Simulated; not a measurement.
Set up this calculation, as the native input.

```yaml
Task: density of states
Functional: LDA
Potentials_or_basis: all-electron LAPW, scalar-relativistic
Cutoff: 308 eV (chosen from the basis error)
Basis_error_allowed: 0.0005 eV/atom
k_mesh: 9 × 9 × 4
Occupations: tetrahedron
Spin: collinear spin, random start
Starting_moments: "[1.0, 0.0, 0.0] μB"
Fixed_moment: 1 μB
```

TaSe2:

```
Ta Se
1.0
     3.55604    0.00000    0.00000
    -1.77802    3.07962    0.00000
     0.00000    0.00000    6.68645
Ta Se
1 2
Direct
  0.00000 0.00000 0.00000
  0.33333 0.66667 0.24661
  0.66667 0.33333 0.75339
```

The cell is a database's computed one.

The cell isn't the ideal one: volume scaled by 1.04.

The input as run:

input.yaml

```yaml
crystal:
  lattice: { a: 3.5560351814, b: 3.5560351815, c: 6.6864456363, alpha: 90.0, beta: 90.0, gamma: 120.0000000009 }
  atoms:
    - { symbol: Ta, position: [0.0, 0.0, 0.0], spin: 1.0 }
    - { symbol: Se, position: [0.3333333333, 0.6666666667, 0.24660727] }
    - { symbol: Se, position: [0.6666666667, 0.3333333333, 0.75339273] }
kpoints:
  mp_grid: { grid: [9, 9, 4] }
scf:
  occupations: { method: tetrahedron }
hamiltonian:
  xc: lda
  pseudopotentials: { kind: all_electron, lapw: { basis_error: 0.0005 } }
magnetization:
  spin_polarized: true
  initial_magnetization: 1.0
  spin_locking: { lock_magnetization: hard }
output:
  forces: true
  stress: true
  eigenvalues: true
  dos: { projected: false, de: 0.1, e_range: [-10, 10] }
```

Potentials or basis: all-electron LAPW, scalar-relativistic.

Command:

```console
$ dft run input.yaml --threads 2 --pin off --max-ram 5120MiB --backend cpu --events-out ev --progress --plain --runs-dir out
```

It gave:

| Item | Value |
| --- | --- |
| Pressure | -7.3 GPa |
| Largest force | 0.762 eV/Å |
| Absolute moment | 1.00 μB per cell |
| Site moments | Ta +0.61; Se +0.06 μB |

Caveat: the program warned that the printed levels may be off, so bands, gaps and densities of states are rough; the total moment is fixed, so each spin has its own Fermi level; with tetrahedron occupations forces and stress needn't match the slope of the energy.

Wall time 36 s on 2 threads of AMD EPYC 7R13 Processor (Zen 3), on a shared host, peak memory 0.87 GiB.
